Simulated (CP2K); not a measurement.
Crystal: AlIr.

```
Ir Al
1.0
     2.99455    0.00000    0.00000
     0.00000    2.99455    0.00000
     0.00000    0.00000    2.99455
Ir Al
1 1
Direct
  0.50000 0.50000 0.50000
  0.00000 0.00000 0.00000
```

The cell comes from a database or a generator and needn't be the stable form of this composition.

```yaml
Program: CP2K 2026.2
Task: single point
Functional: PBE
Potentials_or_basis: POTENTIAL_UZH Ir GTH-PBE-q17, Al GTH-PBE-q3; TZVP-MOLOPT-PBE-GTH basis
Density_cutoff: 6123 eV
k_mesh: 9 × 9 × 9
Occupations: fermi-dirac, width 0.05 eV
Spin: no spin polarisation
```

On this cell: pressure 4.5 GPa; largest force zero by symmetry; band gap on the k mesh none (metal or under the smearing width).

The same run follows on a disturbed copy (atoms moved at random, drawn with an rms of 0.05 Å):

```
Ir Al
1.0
     2.99455    0.00000    0.00000
     0.00000    2.99455    0.00000
     0.00000    0.00000    2.99455
Ir Al
1 1
Direct
  0.51315 0.50354 0.48606
  0.01366 0.99960 0.00045
```

What does the disturbed cell give?

The energy (extrapolated to zero smearing) moves by +3.8 meV/atom; pressure 4.7 GPa; largest force 0.344 eV/Å; band gap on the k mesh none (metal or under the smearing width).

Forces on the atoms (eV/Å):
```
Ir   0.012 -0.090  0.332
Al  -0.012  0.091 -0.332
```

Stress tensor (GPa, compression positive):
```
 4.76  0.00  0.01
 0.00  4.75 -0.10
 0.01 -0.10  4.66
```

Caveats: the basis of atomic orbitals isn't converged, which shifts pressures, moduli and gaps.

Time and hardware: of two timed runs behind this (PBE single point; inputs of 2 atoms), the shorter took 1.9 min of wall time and the longer 2.8 min, on one thread of Intel Xeon Platinum 8259CL (Skylake/Cascade Lake). Launch command: `OMP_NUM_THREADS=1 cp2k.psmp -i alir_scf.inp -o alir_scf.out`. The hosts were shared with other jobs.
